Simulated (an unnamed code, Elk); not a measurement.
Ti: levels with and without spin–orbit coupling

```
CELL_PARAMETERS angstrom
-1.64100 1.64100 1.64100
1.64100 -1.64100 1.64100
1.64100 1.64100 -1.64100
ATOMIC_POSITIONS crystal
Ti 0.00000 0.00000 0.00000
```

The conventional cell has a = 3.282 Å, b = 3.282 Å, c = 3.282 Å, α = 90.00°, β = 90.00°, γ = 90.00°. Around Ti (atom 1) lie 8 Ti at 2.84 Å.

The cell is a measured one (Crystallography Open Database entry 9012924); the temperature and pressure of the measurement aren't taken into account, and nothing was relaxed.

Levels of theory: DFT, PBE, all-electron APW+lo, Dirac cores, scalar-relativistic bands (Elk 11.2.3 with local patches); DFT, PBE, all-electron APW+lo, Dirac cores, scalar-relativistic bands with second-variational spin-orbit coupling (Elk 11.2.3 with local patches).

The runs use a Γ-centred 12×12×12 k mesh, Fermi–Dirac smearing of 0.0272 eV, R·Kmax = 8 on the mean sphere radius, lmax = 10, no spin polarisation; the unnamed code's LAPW agrees with Elk's plain run of this crystal in finding no gap (where the two part, Elk's levels and gaps are left out).

Levels between -8 and 5 eV, each run counted from its own valence-band top where it has a gap, else its Fermi level. Scalar levels are listed once for both spins; with the coupling every spinor state is counted. Levels near the edges of the range can cross them.

Q: At Γ (0.000, 0.000, 0.000) the scalar-relativistic levels are -5.93, 0.95 (×3), 2.67 (×2). What are they with spin–orbit coupling?

A: -5.93 (×2), 0.94 (×4), 0.97 (×2), 2.67 (×4).

Q: At P (0.250, 0.250, 0.250) the scalar-relativistic levels are -0.63 (×3), 3.06 (×2). What are they with spin–orbit coupling?

A: -0.65 (×2), -0.62 (×4), 3.06 (×4).

Q: At H (0.500, -0.500, 0.500) the scalar-relativistic levels are -2.07 (×2), 3.83 (×3). What are they with spin–orbit coupling?

A: -2.07 (×4), 3.81 (×4), 3.85 (×2).

Wall times: unnamed code, 7.4 s, on one thread of Arm Neoverse N1 (where recorded). Some hosts were shared with other jobs. The unnamed code was a development build.
